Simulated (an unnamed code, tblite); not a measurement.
LiNbF6: GFN2-xTB, run from Python

These are simulated results from tblite 0.8.0, not measurements. The cell began as a database structure and was relaxed with r2SCAN in plane waves (unnamed code). It may be hypothetical. All runs are without spin polarisation.

It is trigonal, R-3 (No. 148); a = 5.204 Å, c = 13.613 Å in the conventional setting, 13.30 Å³ an atom. Li is surrounded by 6 F at 2.01 Å; Nb is surrounded by 6 F at 1.90 Å; F is surrounded by 1 Nb at 1.90 Å and 1 Li at 2.01 Å.

tblite solves periodic systems at the zone centre alone, so the script builds a cluster of 2×2×1 conventional cells (96 atoms), which folds in a coarse mesh of k points.

The script, run.py:

```python
import json
from ase import Atoms
from ase.build import make_supercell
from ase.units import Bohr, GPa, Hartree
from tblite.interface import Calculator

atoms = Atoms(['Li', 'Nb', 'F', 'F', 'F', 'F', 'F', 'F'],
              cell=[[2.60178626, 1.502142, 4.53751795], [-2.60178626, 1.502142, 4.53751795], [0.0, -3.00428399, 4.53751795]],
              scaled_positions=[[0.5, 0.5, 0.5], [0.0, 0.0, 0.0], [0.141056112, 0.756589127, 0.344851605], [0.344851605, 0.141056112, 0.756589127], [0.756589127, 0.344851605, 0.141056112], [0.858943888, 0.243410873, 0.655148395], [0.655148395, 0.858943888, 0.243410873], [0.243410873, 0.655148395, 0.858943888]],
              pbc=True)
cluster = make_supercell(atoms, [[0, 2, -2], [2, -2, 0], [-1, -1, -1]])
calc = Calculator('GFN2-xTB', cluster.numbers, cluster.positions / Bohr, lattice=cluster.cell[:] / Bohr, periodic=cluster.pbc)
calc.set('temperature', 0.02 / Hartree)
calc.set('max-iter', 150)
res = calc.singlepoint()
levels = res.get('orbital-energies') * Hartree
nv = round(res.get('orbital-occupations').sum() / 2)
cells = len(cluster) // len(atoms)
out = {'energy_per_cell': res.get('energy') * Hartree / cells, 'homo': levels[nv - 1], 'lumo': levels[nv],
       'stress': (-res.get('virial') * Hartree / cluster.get_volume() / GPa).tolist(), 'charges': res.get('charges')[:len(atoms)].tolist(), 'electrons': 2 * nv / cells}
json.dump(out, open('results.json', 'w'))
for key, value in out.items():
    print(key, value)
```

Command: `python run.py`.

The log:

```
------------------------------------------------------------
  cycle        total energy    energy error   density error
------------------------------------------------------------
      1     -356.6174186234  -3.5693322E+02   5.4366439E-01
      2     -179.0444348715   1.7757298E+02   9.5163388E-01
      3     -367.4165267241  -1.8837209E+02   2.4749209E-01
      4     -367.4486102822  -3.2083558E-02   2.0030821E-01
      5     -372.8722082696  -5.4235980E+00   1.0114812E-01
      6     -373.1019412800  -2.2973301E-01   6.1054152E-02
      7     -373.7292464892  -6.2730521E-01   2.2181237E-02
      8     -373.7962067777  -6.6960289E-02   7.0323740E-03
      9     -373.8018559830  -5.6492053E-03   3.5126314E-03
     10     -373.8022948887  -4.3890568E-04   3.1995873E-03
     11     -373.8040246602  -1.7297715E-03   8.5962982E-04
     12     -373.8041176921  -9.3031919E-05   4.2636097E-04
     13     -373.8041451235  -2.7431388E-05   1.6152259E-04
     14     -373.8041488734  -3.7499142E-06   7.2731209E-05
     15     -373.8041494022  -5.2872360E-07   4.5720767E-05
     16     -373.8041497205  -3.1830314E-07   6.0422927E-06
------------------------------------------------------------

energy_per_cell -847.6440846295005
homo -15.31992207880523
lumo -10.771431943523623
stress [[-3.9379389711584194, -0.0007812043602921226, 3.7865723483882306e-08], [-0.0007812043602924442, -3.9388531285695567, -1.003882794811872e-05], [3.7865723537477396e-08, -1.003882794844125e-05, -12.822628251707464]]
charges [1.0449426974402611, 0.8067293833895508, -0.3086127243492087, -0.3086114125691275, -0.30861283722843424, -0.30861307801902305, -0.3086128104743766, -0.3086132763273681]
electrons 48.0
```

The cycle table is in hartree for the whole cluster, and the lines after it are in eV (the energy for one cell). The printed stress is in GPa and positive in compression, and the pressure is its mean diagonal.

GFN2-xTB gives a gap of 4.55 eV. On the same cell, plane-wave PBE (unnamed code, 6×6×6 k points and the special points) gives a gap of 5.62 eV and r2SCAN a gap of 6.13 eV; on shared hosts these took about 10 and 22 core-seconds on the 8-atom cell. Semilocal gaps usually lie below measured ones. xTB was fitted to molecules, so gaps, charges and pressures of solids can be far off, and the gap also depends on the size of the cluster.

The same script was run on cells scaled at fixed shape and fractional coordinates:

```
volume (Å³/atom)  energy (meV/atom)  pressure (GPa, positive in compression)  gap (eV)
           11.70              -29.7                                     1.99      5.30
           12.50              -25.8                                    -3.25      4.90
           13.30                0.0                                    -6.90      4.55
           14.10               41.0                                    -9.41      4.23
           14.90               92.4                                   -11.09      3.94
```

A Birch-Murnaghan fit puts the minimum at 11.98 Å³/atom, 10.0 % below the given cell, with a bulk modulus of 83.5 GPa at fixed shape.

xTB was fitted mostly to molecules, and a small cluster samples few k points, so gaps, pressures and kinks along a curve can be far from a solid's.

The runs are scalar-relativistic, without spin-orbit coupling.
